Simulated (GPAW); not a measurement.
# Sb (P6_3/mmc) in GPAW: settings compared, part 2 of 2

GPAW 26.7.0.

## (3) Band structure, PBEsol

File run.py:

```python
from ase import Atoms
from ase.dft.bandgap import bandgap
from ase.io import write
from ase.units import GPa
from gpaw import GPAW, PW, setup_paths

setup_paths.insert(0, '.')

atoms = Atoms(['Sb', 'Sb'],
              cell=[[3.3545324186, 0.0, 0.0],
                    [-1.6772662093, 2.9051102923, 0.0],
                    [0.0, 0.0, 5.47016065]],
              scaled_positions=[[0.6666666667, 0.3333333333, 0.75],
                                [0.3333333333, 0.6666666667, 0.25]],
              pbc=True)

calc = GPAW(mode=PW(600),
            xc='PBEsol',
            kpts={'size': (9, 9, 5), 'gamma': True},
            occupations={'name': 'fermi-dirac', 'width': 0.05},
            nbands=25,
            convergence={'density': 1e-05, 'energy': 1e-05},
            maxiter=150,
            txt='gpaw.txt')
atoms.calc = calc
energy = atoms.get_potential_energy()
forces = atoms.get_forces()
stress = atoms.get_stress()
calc.write('gs.gpw')
write('result.traj', atoms)
print(f'Energy: {energy:.6f} eV')
print('Forces (eV/A):')
print(forces.round(4))
print('Stress (GPa):', (stress / GPa).round(3))
print('Fermi level:', round(calc.get_fermi_level(), 4), 'eV')
print(f'Gap: {bandgap(calc)[0]:.4f} eV, direct: {bandgap(calc, direct=True)[0]:.4f} eV')

path = atoms.cell.bandpath('GMKGALHA,LM,KH', npoints=80, eps=1e-4)
bs_calc = calc.fixed_density(kpts=path, symmetry='off', nbands=39,
                             convergence={'bands': 'CBM+6.0', 'eigenstates': 1e-6}, txt='bands.txt')
bs = bs_calc.band_structure()
bs.write('bs.json')
print(f'Gap on the path: {bandgap(bs_calc)[0]:.4f} eV')
```

Potentials or basis: PAW data sets generated in the run's folder for this functional, pw.

Launch:

```bash
$ gpaw-setup -f PBEsol Sb
$ OMP_NUM_THREADS=1 python run.py
```

gpaw.txt:

```text
__  _  _
 | _ |_)|_||  |
 |__||  | ||/\| - 26.7.0

Input parameters:
  mode=PW(ecut=600.0),
  convergence={'density': 1e-05, 'energy': 1e-05},
  kpts=MonkhorstPack(size=(9, 9, 5), gamma=True),
  maxiter=150,
  nbands=25,
  occupations=Occupations(name='fermi-dirac', width=0.05),
  xc=XC(name='PBEsol')

Diagonalizing LCAO Hamiltonian
Converting LCAO to pw mode

           Sb

        Sb

Atoms  # Å, Bohr magnetons
|   | symbol |         x |        y |        z |    initial magnetic moments |
|---|--------|-----------|----------|----------|-----------------------------|
| 0 |     Sb |  1.677266 | 0.968370 | 4.102620 | ( 0.0000,  0.0000,  0.0000) |
| 1 |     Sb | -0.000000 | 1.936740 | 1.367540 | ( 0.0000,  0.0000,  0.0000) |

Unit cell  # Å
| periodic |         x |        y |        z |  lengths |     angles |
|----------|-----------|----------|----------|----------|------------|
|      yes |  3.354532 | 0.000000 | 0.000000 | 3.354532 |  90.000000 |
|      yes | -1.677266 | 2.905110 | 0.000000 | 3.354532 |  90.000000 |
|      yes |  0.000000 | 0.000000 | 5.470161 | 5.470161 | 120.000000 |

Number of symmetries: 12
Symmetry operations  # r_c * U_cc + t_c -> r_c
|    | kind |            matrix            |
|----|------|------------------------------|
|  0 |  σ   |  1, 1, 0,  0,-1, 0,  0, 0, 1 |
|  1 |  S6  |  1, 1, 0, -1, 0, 0,  0, 0,-1 |
|  2 |  E   |  1, 0, 0,  0, 1, 0,  0, 0, 1 |
|  3 |  C2  |  1, 0, 0, -1,-1, 0,  0, 0,-1 |
|  4 |  C2  |  0, 1, 0,  1, 0, 0,  0, 0,-1 |
|  5 |  C3  |  0, 1, 0, -1,-1, 0,  0, 0, 1 |
|  6 |  S6  |  0,-1, 0,  1, 1, 0,  0, 0,-1 |
|  7 |  σ   |  0,-1, 0, -1, 0, 0,  0, 0, 1 |
|  8 |  σ   | -1, 0, 0,  1, 1, 0,  0, 0, 1 |
|  9 |  i   | -1, 0, 0,  0,-1, 0,  0, 0,-1 |
| 10 |  C3  | -1,-1, 0,  1, 0, 0,  0, 0, 1 |
| 11 |  C2  | -1,-1, 0,  0, 1, 0,  0, 0,-1 |

BZ-sampling:
  Number of BZ points: 405
  Number of IBZ points: 50

  Monkhorst-Pack size: [9, 9, 5]
  Monkhorst-Pack shift: [0, 0, 0]

K-points  # in reciprocal-cell coordinates
|     |                                coordinates |     weight |
|-----|--------------------------------------------|------------|
|   0 | (  0.00000000,   0.00000000,   0.00000000) | 0.00246914 |
|   1 | (  0.00000000,   0.00000000,   0.20000000) | 0.00493827 |
|   2 | (  0.00000000,   0.00000000,   0.40000000) | 0.00493827 |
|   3 | (  0.11111111,   0.00000000,  -0.40000000) | 0.01481481 |
|   4 | (  0.11111111,   0.00000000,  -0.20000000) | 0.01481481 |
|   5 | (  0.11111111,   0.00000000,   0.00000000) | 0.01481481 |
|   6 | (  0.11111111,   0.00000000,   0.20000000) | 0.01481481 |
|   7 | (  0.11111111,   0.00000000,   0.40000000) | 0.01481481 |
|   8 | (  0.22222222,  -0.11111111,   0.00000000) | 0.01481481 |
|   9 | (  0.22222222,  -0.11111111,   0.20000000) | 0.02962963 |
| ... |                                            |            |
|  49 | (  0.44444444,   0.44444444,   0.40000000) | 0.02962963 |

Plane wave coefficients: 1798
Cutoff: 600.0 eV

Spin-components: 1 (collinear spins)
Bands:           25
Projectors:      12
Spin-degeneracy: 2
Datatype:        complex128

Parallelization:
  kpt:    1
  domain: 1
  band:   1

Density:
  Valence electrons: 30.0
  Components: 1
  Grid points: [20 20 32]
  Charge: 0.0  # |e|

Potential:
  Grid points: [20 20 32]

species:
  Sb:
    name:    Antimony
    Z:       51.0
    valence: 15
    core:    36
    charge:  0.0  # [|e|]
    compensation charges:
      type: gauss
      rc: 0.36  # [Å]
      lmax: 2
    cutoffs:
      filter: 2.23  # [Å]
      core: 2.23  # [Å]
    projectors
    | kind |    occ | energy [eV] | rcut [Å] |
    |------|--------|-------------|----------|
    |   5s |  2.000 |     -12.861 |    1.154 |
    |   5p |  3.000 |      -4.846 |    1.233 |
    |   4d | 10.000 |     -33.456 |    1.196 |
    |    s |        |      14.351 |    1.154 |
    |    p |        |      22.365 |    1.233 |
    |    d |        |      -6.245 |    1.196 |

    Using partial waves for Sb as LCAO basis

Reference energy: -352409.566924  # eV

eigensolver:
  PPCG
  Converge bands: occupied
  niter=2

density mixing:
  MSR1-Mixer
  Pratt-step length: 0.05
  Maximum mixing coefficient: 0.75
  Old densities: 10
  SVD Regularization: 0.005
  Good broyden scale: 1.0
  Trust region scale: 1.0
  Backstep threshold: 4.0
  History deletion threshold: 6.0
  Fourier metric: weight=20.0, sigma=0.015

occupation numbers:
  Fermi-Dirac:
    width: 0.0500  # eV

poisson solver:
  ecut: 4800.0  # eV

xc functional:
  name: PBEsol with 2 nearest neighbor stencil

convergence criteria:
- Maximum integral of absolute [dens]ity change: 1e-05 electrons / valence electron
- Maximum [total energy] change in last 3 cyles: 1e-05 eV / valence electron
- Maximum integral of absolute [eigenst]ate change: 4e-08 eV^2 / valence electron
maximum number of iterations: 150

SCF iterations
|iter     | |      energy | eigst |  dens |
|---------|-|-------------|-------|-------|
|iter:   1| |   -9.228811 | +0.47 |       |
|iter:   2| |   -9.233354 | -2.10 | -1.83 |
|iter:   3| |   -9.215194 | -2.59 | -1.85 |
|iter:   4| |   -9.215249 | -4.13 | -2.51 |
|iter:   5| |   -9.215323c| -5.03 | -2.93 |
|iter:   6| |   -9.215329c| -5.79 | -3.63 |
|iter:   7| |   -9.215328c| -6.69 | -4.15 |
|iter:   8| |   -9.215328c| -7.45c| -5.00 |
|iter:   9| |   -9.215328c| -8.22c| -5.36c|

Converged in 9 steps
Energy contributions relative to reference atoms: (reference = -352409.566924)

Energy contributions:
  Kinetic:          -2.950636
  Coulomb:           1.920595
  Zero:              0.325473
  External:          0.000000
  Xc:               -8.504754
  Entropy:          -0.012010
  Spinorbit:         0.000000
  ----------------------------
  Free energy:      -9.221333
  Extrapolated:     -9.215328

dipole moment: (-0.000000, -0.000001, -0.000001)  # |e|*Ang

Fermi level: 8.012
Eigenvalues  # (at kpt = [0.000, 0.000, 0.000])
| band index |      eig [eV] | occ [0-2] |
|------------|---------------|-----------|
|          0 |       -21.133 |     2.000 |
|        ... |               |           |
|          5 |       -21.110 |     2.000 |
|          6 |       -21.106 |     2.000 |
|          7 |       -21.106 |     2.000 |
|          8 |       -21.054 |     2.000 |
|          9 |       -21.054 |     2.000 |
|         10 |        -4.885 |     2.000 |
[... 8 lines left out ...]
|         19 |        17.243 |     0.000 |
|         20 |        18.523 |     0.000 |
|        ... |               |           |
|         24 |        20.316 |     0.000 |

No gap
No difference between direct/indirect transitions

Forces  # eV/Ang
|        x |        y |        z |
|----------|----------|----------|
| -0.00000 | -0.00000 |  0.00007 |  # Sb   0
|  0.00000 |  0.00000 | -0.00007 |  # Sb   1

Stress tensor  # eV/Ang^3
|        x |        y |        z |
|----------|----------|----------|
| 0.011373 | 0.000000 | 0.000000 |
| 0.000000 | 0.011373 | 0.000000 |
| 0.000000 | 0.000000 | 0.013360 |

# Writing to gs.gpw (mode='')
```

Results:

```
Free energy             : -9.2213 eV
Pressure                : -1.9 GPa
Band gap along the path : none (metal or under the smearing width)
```

Stress tensor (GPa, compression positive):
```
-1.82  0.00  0.00
 0.00 -1.82  0.00
 0.00  0.00 -2.14
```

Levels at the corners of the path, in eV from the Fermi level:
| point | band 12 | band 13 | band 14 | band 15 | band 16 | band 17 |
| --- | --- | --- | --- | --- | --- | --- |
| Γ | -9.06 | -5.78 | 3.69 | 3.69 | 5.34 | 5.34 |
| M | -7.99 | -4.25 | -2.98 | -2.20 | -0.06 | 0.46 |
| K | -8.07 | -4.40 | -2.10 | -2.10 | -0.95 | -0.68 |
| Γ | -9.06 | -5.78 | 3.69 | 3.69 | 5.34 | 5.34 |
| A | -11.66 | -0.71 | -0.71 | 4.50 | 4.50 | 4.50 |
| L | -8.41 | -5.28 | -5.28 | 1.71 | 1.71 | 1.90 |
| H | -7.75 | -4.21 | -4.21 | -3.16 | -3.16 | 3.14 |
| A | -11.66 | -0.71 | -0.71 | 4.50 | 4.50 | 4.50 |
| L | -8.41 | -5.28 | -5.28 | 1.71 | 1.71 | 1.90 |
| M | -7.99 | -4.25 | -2.98 | -2.20 | -0.06 | 0.46 |
| K | -8.07 | -4.40 | -2.10 | -2.10 | -0.95 | -0.68 |
| H | -7.75 | -4.21 | -4.21 | -3.16 | -3.16 | 3.14 |

Caveat: spin-orbit coupling is left out, which moves the levels of the heavy elements.

## (4) Band structure, PBEsol, spin-orbit coupling, no magnetisation

run.py, as its differences from that of step 3:

```diff
@@ -1 +1,2 @@
+import numpy as np
 from ase import Atoms
@@ -5,2 +6,3 @@
 from gpaw import GPAW, PW, setup_paths
+from gpaw.spinorbit import soc_eigenstates
 
@@ -43 +45,7 @@
 print(f'Gap on the path: {bandgap(bs_calc)[0]:.4f} eV')
+
+soc = soc_eigenstates(bs_calc, theta=54.7, phi=45)
+np.savetxt('soc_bands.dat', soc.eigenvalues(), fmt='%.4f')
+mesh = soc_eigenstates('gs.gpw', theta=54.7, phi=45)
+np.savetxt('soc_mesh.dat', mesh.eigenvalues(), fmt='%.4f')
+print('Fermi level with spin-orbit coupling:', round(mesh.fermi_level, 4), 'eV')
```

Launch:

```bash
$ gpaw-setup -f PBEsol Sb
$ OMP_NUM_THREADS=1 python run.py
```

It converged, with:

```
Free energy             : -9.2213 eV
Pressure                : -1.9 GPa
Band gap along the path : none (metal or under the smearing width)
```

Stress tensor (GPa, compression positive):
```
-1.82  0.00  0.00
 0.00 -1.82  0.00
 0.00  0.00 -2.14
```

Levels at the corners of the path, in eV from the Fermi level:
| point | band 24 | band 25 | band 26 | band 27 | band 28 | band 29 | band 30 | band 31 | band 32 | band 33 |
| --- | --- | --- | --- | --- | --- | --- | --- | --- | --- | --- |
| Γ | -9.06 | -5.80 | -5.80 | 3.30 | 3.30 | 4.08 | 4.08 | 4.50 | 4.50 | 5.76 |
| M | -7.99 | -4.27 | -4.27 | -3.07 | -3.07 | -2.16 | -2.16 | -0.07 | -0.07 | 0.50 |
| K | -8.05 | -4.42 | -4.42 | -2.34 | -2.34 | -1.91 | -1.91 | -1.08 | -1.08 | -0.64 |
| Γ | -9.06 | -5.80 | -5.80 | 3.30 | 3.30 | 4.08 | 4.08 | 4.50 | 4.50 | 5.76 |
| A | -11.66 | -0.74 | -0.74 | -0.74 | -0.74 | 4.09 | 4.09 | 4.09 | 4.09 | 4.93 |
| L | -8.40 | -5.29 | -5.29 | -5.29 | -5.29 | 1.48 | 1.48 | 1.48 | 1.48 | 2.13 |
| H | -7.75 | -4.37 | -4.37 | -4.11 | -4.11 | -3.33 | -3.33 | -2.99 | -2.98 | 3.04 |
| A | -11.66 | -0.74 | -0.74 | -0.74 | -0.74 | 4.09 | 4.09 | 4.09 | 4.09 | 4.93 |
| L | -8.40 | -5.29 | -5.29 | -5.29 | -5.29 | 1.48 | 1.48 | 1.48 | 1.48 | 2.13 |
| M | -7.99 | -4.27 | -4.27 | -3.07 | -3.07 | -2.16 | -2.16 | -0.07 | -0.07 | 0.50 |
| K | -8.05 | -4.42 | -4.42 | -2.34 | -2.34 | -1.91 | -1.91 | -1.08 | -1.08 | -0.64 |
| H | -7.75 | -4.37 | -4.37 | -4.11 | -4.11 | -3.33 | -3.33 | -2.99 | -2.98 | 3.04 |

Caveat: spin-orbit coupling was added after a scalar SCF, so levels and gaps hold it while energy, forces, pressure and moments don't; this program's spin-orbit splittings come out too wide for heavy elements.

## (5) Overview

| task | level | potentials or basis | spin | k mesh | ranks | band path | band points | spin axis theta (degrees) | spin axis phi (degrees) | pressure (GPa) |
| --- | --- | --- | --- | --- | --- | --- | --- | --- | --- | --- |
| equation of state | r2SCAN | GPAW PAW data sets (gpaw-data 1.2.1), pw | off | 7 × 7 × 4 | 4 | - | - | - | - | - |
| band structure | PBEsol | PAW data sets generated in the run's folder for this functional, pw | off | 9 × 9 × 5 | - | GMKGALHA,LM,KH | 80 | - | - | -1.9 |
| band structure | PBEsol | PAW data sets generated in the run's folder for this functional, pw | SOC, no magnetisation | 9 × 9 × 5 | - | GMKGALHA,LM,KH | 80 | 54.7 | 45 | -1.9 |

Alike in all rows: cell as given; cutoff (eV) 600; smearing fermi-dirac 0.05 eV.

Caveats: the PAW data sets were made with another functional, which shifts forces and pressure a little (some runs); spin-orbit coupling is left out, which moves the levels of the heavy elements (some runs); spin-orbit coupling was added after a scalar SCF, so levels and gaps hold it while energy, forces, pressure and moments don't (some runs); this program's spin-orbit splittings come out too wide for heavy elements (some runs).

Total energies depend on the potentials used, so only differences within one code and one set of settings carry meaning.
